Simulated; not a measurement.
Input and command of a calculation (plane waves; scalar-relativistic PAW potentials unless the input names others):

```yaml
crystal:
  lattice:
    - [0.0, 4.3053428218, 4.3053428218]
    - [4.3053428218, 0.0, 4.3053428218]
    - [4.3053428218, 4.3053428218, 0.0]
  atoms:
    - { symbol: K, position: [0.5, 0.5, 0.5] }
    - { symbol: Rb, position: [0.75, 0.75, 0.75] }
    - { symbol: Rb, position: [0.25, 0.25, 0.25] }
    - { symbol: Ga, position: [0.0, 0.0, 0.0] }
    - { symbol: F, position: [0.7817138621, 0.2182861379, 0.7817138621] }
    - { symbol: F, position: [0.2182861379, 0.2182861379, 0.7817138621] }
    - { symbol: F, position: [0.7817138621, 0.7817138621, 0.2182861379] }
    - { symbol: F, position: [0.7817138621, 0.2182861379, 0.2182861379] }
    - { symbol: F, position: [0.2182861379, 0.7817138621, 0.2182861379] }
    - { symbol: F, position: [0.2182861379, 0.7817138621, 0.7817138621] }
basis:
  ecutwfc: 500
kpoints:
  mp_grid: { grid: [6, 6, 6] }
hamiltonian:
  xc: r2scan
  hubbard: { sites: [{ species: F, l: f, u_eff: 30.0 }] }
scf:
  occupations: { method: gaussian, width: 0.02 }
  max_iter: 100
output:
  forces: true
  eigenvalues: true
  stress: true
```

```bash
dft run input.yaml --threads 2 --pin off --max-ram 5120MiB --backend cpu --events-out ev --progress --plain --runs-dir out
```

Problem. What is wrong with this input?

Solution. The program refuses it, because of a U on a shell that isn't there (hamiltonian.hubbard: not typed → {"sites": [{"species": "F", "l": "f", "u_eff": 30.0}]}). Without that key it is accepted.

Abridged log:
```
Error: inconsistent input (hamiltonian.hubbard.sites[].l, hamiltonian.hubbard.sites[].shell): the file of F doesn't list 4f, and it can't be added: PBE doesn't bind the shell 4f of the free atom, whose level lies at +1.15 eV. Type an atom or ion with it (hamiltonian.pseudopotentials.projection_atoms), take another file or name another shell
```

Cost: 1 run of about 0.015 core-minutes, on AMD EPYC (Zen 3) (shared hosts).